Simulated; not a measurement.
TlCl (Fm-3m) from a database of computed structures, relaxed with r2SCAN+rVV10 in a plane-wave code: space group Fm-3m (No. 225), cubic; a = 6.360 Å in the conventional setting, 32.16 Å³ an atom. Around Tl lie 6 Cl at 3.18 Å; around Cl lie 6 Tl at 3.18 Å. The primitive cell holds 2 atoms in 64.31 Å³. Non-magnetic throughout; all numbers are computed.

Computed values: HSE06+SOC (4×4×4) gives a least gap of 2.80 eV, direct. r2SCAN's ε∞ is 4.20.

Q: What is the density?

A: The cell holds 1 Tl, 1 Cl: M = 1×204.380 + 1×35.450 = 239.83 u in V = 64.31 Å³. ρ = 1.66054 × M/V = 1.66054 × 239.83/64.31 = 6.193 g/cm³, for the static r2SCAN+rVV10 lattice.

Q: At what wavelength does absorption set in by HSE06+SOC, excitons left aside?

A: λ = 1239.84 eV nm/E: 443 nm for the least gap. The direct edge lies in the visible range.

Q: What refractive index and reflectivity at normal incidence follow, below the gap and above the phonons?

A: n = √4.20 = 2.049; R = ((n − 1)/(n + 1))² = (1.049/3.049)² = 11.8 % a face.

Only the levels marked +SOC include spin-orbit coupling.

The meshes of the hybrids are coarse, so their gaps aren't converged to the digits shown.

Cost: 6 timed runs behind this (inputs of 2 atoms) took 0.94 to 62 s of wall time each (median 6.6 s), on 2 threads of Intel Xeon Platinum 8488C (Sapphire Rapids). Among them: r2SCAN+rVV10 relaxation, 12 s. The hosts were shared, and the program was a development build.
